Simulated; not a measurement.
This script for relaxations under a series of pressures of HgS, space group Fm-3m with the DFT code, driven from Python holds a mistake.

`hgs.py`
```python
# -*- coding: utf-8 -*-
"""Cell of HgS under pressure."""

import dft as az
import numpy as np

def edges_and_angles(cell):
    cell = np.asarray(cell)
    a, b, c = np.linalg.norm(cell, axis=1)
    cosines = cell[1] @ cell[2] / (b * c), cell[0] @ cell[2] / (a * c), cell[0] @ cell[1] / (a * b)
    return (a, b, c, *np.degrees(np.arccos(cosines)))

lattice = az.Lattice.of(
    [0.0, 2.790765, 2.790765],
    [2.790765, 0.0, 2.790765],
    [2.790765, 2.790765, 0.0],
)
sites = [
    ("Hg", [0.0, 0.0, 0.0]),
    ("S", [0.5, 0.5, 0.5]),
]
cell = az.Crystal(lattice=lattice)
for symbol, position in sites:
    cell = cell.atom(symbol, position)

job = (
    cell.calculation()
    .functional("lda")
    .basis(550)  # a bare number is in eV
    .kpoints(6, 6, 6)  # the mesh must be finer for metals
    .occupations("fixed")  # whole-number filling, right only where there is a gap
    .scf(tolerance=1e-07)
)

# H = F + PV, with 1 GPa A^3 = 1/160.21766 eV
rows = []
for pressure in [0, 5, 10, 20]:
    done = job.relax(cell=True, pressure=pressure, max_steps=100).run(threads=1, backend="cpu")
    cell = done.lattice.cell_ang
    n_atoms = len(done.lattice.sites)
    volume = abs(np.linalg.det(cell)) / n_atoms
    enthalpy = done.report["free_energy_ev"] / n_atoms + pressure * volume / 160.21766
    rows.append((pressure, volume, enthalpy, *edges_and_angles(cell)))
    print(f"{pressure} GPa done: {volume:.4f} A^3/atom")

print(" P (GPa)  V (A^3/atom)  H (eV/atom)     a       b       c")
for row in rows:
    print("{:8.1f} {:12.4f} {:14.5f} {:7.4f} {:7.4f} {:7.4f}".format(*row[:6]))
p, v = np.array([row[0] for row in rows], float), np.array([row[1] for row in rows])
print("mean bulk modulus between rows (GPa):", np.round(-np.diff(p) / np.diff(np.log(v)), 1))
```

```console
$ python hgs.py
DeckWarning: relax.cell: scf.convergence.dr2_threshold = 1e-7 eV (the SCF's general default) is looser than the 2e-10 eV advised for a relaxation that steers and ends on the stress (1e-10 eV for each atom of the cell: 2). What an SCF threshold leaves in a stress goes as its square root, and in the free energy as the threshold itself, and one threshold admits the most on a small cell: of the crystals measured, under no hybrid functional and no lock of the moments, on runs that ended without the [...]
RunWarning: iter 1: σ=0 fill of 13 bands saw a band overlap (occupied 10.2058 eV > unoccupied 8.1479 eV) — on an unconverged iterate often a transient of an unconverged empty band; one that stands at the close is told there (band_overlap_at_count); if the run fails to converge, the spectrum is likely genuinely metallic at σ=0 — use a smearing of finite width or the tetrahedron method (which not every kind of run takes: see the entry of scf.occupations.method in the input reference), with at [...]
RunWarning: the bands overlap at the fill by count (13 filled at each k-point of a channel): the highest filled level, 11.953497 eV at k-index 3, stands 2.2212 eV over the lowest empty one, 9.732320 eV at k-index 12, so that a fill of the lowest levels lies lower and no gap is reported. A metal, or a carrier in a host's bands, wants a smearing of finite width or the tetrahedron method (`scf.occupations.method`). A defect's level that its images broaden is meant whole, and this fill is then the [...]
0 GPa done: 19.8419 A^3/atom
5 GPa done: 18.8909 A^3/atom
10 GPa done: 18.1509 A^3/atom
20 GPa done: 17.0358 A^3/atom
 P (GPa)  V (A^3/atom)  H (eV/atom)     a       b       c
     0.0      19.8419    -7195.99510  3.8286  3.8286  3.8286
     5.0      18.8909    -7195.39146  3.7665  3.7665  3.7665
    10.0      18.1509    -7194.81393  3.7166  3.7166  3.7166
    20.0      17.0358    -7193.71785  3.6389  3.6389  3.6389
mean bulk modulus between rows (GPa): [101.8 125.1 157.7]
```
(Warnings from the package without file and line, shortened, repeats left out.)

No error stopped it. What is wrong with the input all the same?

The fault: fixed occupations, though the bands overlap at this level of theory. Mended:

```diff
--- before
+++ after
@@ -30,3 +30,3 @@
     .kpoints(6, 6, 6)  # the mesh must be finer for metals
-    .occupations("fixed")  # whole-number filling, right only where there is a gap
+    .occupations("fermi_dirac", width=0.05)  # smearing steadies the SCF of a metal
     .scf(tolerance=1e-07)
```

The mended script runs so:

Running `python hgs.py` prints:
```text
DeckWarning: relax.cell: scf.convergence.dr2_threshold = 1e-7 eV (the SCF's general default) is looser than the 2e-10 eV advised for a relaxation that steers and ends on the stress (1e-10 eV for each [...]
0 GPa done: 19.6608 A^3/atom
5 GPa done: 18.6927 A^3/atom
10 GPa done: 17.9579 A^3/atom
20 GPa done: 16.8492 A^3/atom
 P (GPa)  V (A^3/atom)  H (eV/atom)     a       b       c
     0.0      19.6608    -7196.04655  3.8169  3.8169  3.8169
     5.0      18.6927    -7195.44889  3.7532  3.7532  3.7532
    10.0      17.9579    -7194.87741  3.7034  3.7034  3.7034
    20.0      16.8492    -7193.79319  3.6256  3.6256  3.6256
mean bulk modulus between rows (GPa): [ 99.  124.7 156.9]
```
(Warnings from the package without file and line, shortened.)

Notes:
- Absolute energies stand on the zero of these potentials, so only differences at equal settings mean something.
- At a fixed pressure a relaxation lowers the enthalpy F + PV, while F alone can rise.
- For a metal this k-point mesh is coarse: on a finer one energies can move by several to tens of meV an atom and pressures by half a GPa or more, differences at one mesh by less.
- Spin-orbit coupling, which matters for elements this heavy, is left out.
- The structure comes from a database of computed cells and needn't be a stable or known phase.
- Symmetry holds the cell in this phase, whether or not it is the stable one at each pressure.
- Wall time of the script: 21 s on 1 thread of Arm Neoverse V1 (shared host), peak memory 0.38 GiB.

(A comment or docstring line of the script was reworded after the run, the code is as it ran; lines on the test bed's own set-up are left out of the output.)
